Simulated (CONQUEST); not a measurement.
**GaAs under changes of volume**

One of the cells (22.590 Å³/atom); the others are scaled copies at fixed shape and fractional positions:

```xyz
4
Lattice="3.9978 0.0000 0.0000 0.0000 3.9978 0.0000 0.0000 0.0000 5.6537" Properties=species:S:1:pos:R:3 pbc="T T T"
As    0.0000    1.9989    1.4134
As    1.9989    0.0000    4.2403
Ga    0.0000    0.0000    0.0000
Ga    1.9989    1.9989    2.8268
```

```yaml
Program: CONQUEST 1.3
Functional: PBE
Potentials_or_basis: PseudoDojo NC PBE, SZ, grid of 40 × 40 × 60 points
k_mesh: 7 × 7 × 5
Occupations: fermi-dirac, width 0.05 eV
Spin: no spin polarisation
```

```tsv
volume (Å³/atom)	energy over the lowest point (meV/atom)	pressure (GPa)	gap on the mesh (eV)
21.234	?	?	?
21.686	105.94	12.2	1.21
22.138	74.74	10.0	1.01
22.590	49.51	8.1	0.82
23.041	28.96	6.6	0.64
23.493	12.38	5.2	0.47
23.945	0.00	3.7	0.30
```

**Question.** What does the run at 21.234 Å³/atom give?

**Answer.** Energy over the lowest point 143.59 meV/atom; pressure 14.4 GPa; gap on the mesh 1.42 eV.

Worked out: A Birch-Murnaghan fit of order 3 (a polynomial in V^(-2/3)) to the other rows has no minimum within the range. It gives 143.26 meV/atom at 21.234 Å³/atom, against the run's 143.59, and -dE/dV = 14.5 GPa, against 14.4. A straight line through the other rows of the gap, of slope -9.16 eV per unit of ln V, extrapolates to 1.39 eV, against the run's 1.42.

Energies are extrapolated to zero smearing.

Caveats: the atomic basis is small; an odd mesh through Γ misses points on the zone boundary, where band edges often lie; the basis of atomic orbitals isn't converged, which shifts pressures, moduli and gaps; the run breaks the cell's symmetry a little. Spin-orbit coupling on As, Ga is left out.

Time and hardware: 7 timed runs behind this (PBE equation of state) took 30 to 36 s of wall time each (median 31 s), on one thread of Intel Xeon Platinum 8259CL (Skylake/Cascade Lake). Launch command: `Conquest`. The hosts were shared, so the times are rough.
